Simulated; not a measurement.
**Sensitivity of the gradients in Mg3C2O7 to the input**

Cell: a computed structure from the Materials Project (it need not be an observed phase), taken as it stands.

Space group I-42m (No. 121); a = 8.9252, c = 8.1444 Å.

| site | Wyckoff | site symmetry | x | y | z |
| --- | --- | --- | --- | --- | --- |
| Mg1 | 8g | .2. | 0.0000 | 0.2827 | 0.5000 |
| Mg3 | 4d | -4.. | 0.5000 | 0.0000 | 0.2500 |
| C | 8i | ..m | 0.2391 | 0.2391 | 0.2196 |
| O11 | 16j | 1 | 0.2918 | 0.1142 | 0.2738 |
| O13 | 8i | ..m | 0.3136 | 0.3136 | 0.1060 |
| O23 | 4c | 222. | 0.0000 | 0.5000 | 0.0000 |

One atom of each set is listed; the run and its k-mesh use a cell of 24 atoms with edges of 7.51, 7.51, 7.51 Å.

Reference run. The numbers come from a DFT calculation (PBE, plane waves and PAW, scalar-relativistic, 420 eV cutoff, Γ-centred 4×4×4 k-points, Fermi–Dirac smearing 0.02 eV).

**Question.** The input is changed as follows: `kpoints.mp_grid.grid`: [4, 4, 4] → [1, 1, 1]. What happens to V_zz (10²¹ V/m²) and η?

**Answer.** 

```
site  V_zz reference  η reference  V_zz changed  η changed
 Mg1            0.74         0.35          0.84       0.44
 Mg3           -2.64         0.00         -2.80       0.00
   C            2.03         0.26          1.93       0.27
 O11           12.78         0.65         12.62       0.70
 O13           13.34         0.36         13.27       0.39
 O23           -3.43         0.05         -3.10       0.02
```

The largest change of V_zz is on O23, from -3.43 to -3.10. In per cent, |V_zz| changes by +6 to +12 on Mg, -5 on C, -10 to -1 on O (all sites that start above 0.5). SCF iterations: 7 and 7. In the changed run the k-mesh is coarser than the standard one, so its values aren't converged ones.

On the reference run: The largest force is 0.3 eV/Å, so the atoms aren't at the calculated equilibrium and relaxing them would move these values.

Timing: of two timed runs behind this (inputs of 24 atoms), the shorter took 5.8 s of wall time and the longer 49 s, on one thread of Intel Xeon Platinum 8488C (Sapphire Rapids). Launch command: `dft run input.yaml --threads 1 --pin off --max-ram 2560MiB --backend cpu --events-out ev --progress --plain --runs-dir out`. The hosts were shared, and the program was a development build.
